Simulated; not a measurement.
Write the native input for the program that does the following.

| Quantity | Value |
| --- | --- |
| Task | relaxation of cell and atoms |
| Functional | PBEsol |
| Potentials or basis | all-electron LAPW, scalar-relativistic |
| Basis error allowed | 0.001 eV/atom |
| k mesh | 11 × 11 × 11 |
| Occupations | fermi-dirac, width 0.05 eV |
| Spin | no spin polarisation |
| Target pressure | 30 GPa |

Crystal: Nb.

```
CELL_PARAMETERS angstrom
-1.66395 1.66395 1.66395
1.66395 -1.66395 1.66395
1.66395 1.66395 -1.66395
ATOMIC_POSITIONS crystal
Nb 0.00000 0.00000 0.00000
```

These files were run (other wordings do the same):

input.yaml

```yaml
crystal:
  lattice:
    - [-1.66395, 1.66395, 1.66395]
    - [1.66395, -1.66395, 1.66395]
    - [1.66395, 1.66395, -1.66395]
  atoms:
    - { symbol: Nb, position: [0.0, 0.0, 0.0] }
kpoints:
  mp_grid: { grid: [11, 11, 11] }
scf:
  occupations: { method: fermi_dirac, width: 0.05 }
hamiltonian:
  xc: pbesol
  pseudopotentials: { kind: all_electron, lapw: { basis_error: 0.001 } }
output:
  forces: true
  stress: true
relax:
  f_tol: 0.01
  max_steps: 60
  cell: { p_target: 30 }
```

Potentials or basis: all-electron LAPW, scalar-relativistic.

Command:

```bash
$ dft run input.yaml --threads 1 --pin off --max-ram 3072MiB --backend cpu --events-out ev --progress --plain --runs-dir out
```

It gave:

```
Relaxed volume                                         : 15.34 Å³/atom
Relaxed cell                                           : a = 2.711 Å, b = 2.711 Å, c = 2.711 Å, α = 109.47°, β = 109.47°, γ = 109.47°
Space group after relaxing (to 0.05 Å)                 : Im-3m (No. 229)
Energy change on relaxing (the enthalpy is what falls) : +171.6 meV/atom
Ionic steps                                            : 5
Pressure after relaxing                                : 30.0 GPa
```

Caveat: the volume moved by over 15 %.

Run time: 9 s on 1 thread of Intel(R) Xeon(R) 6975P-C (Granite Rapids), with other jobs on the host, peak memory 0.29 GiB.
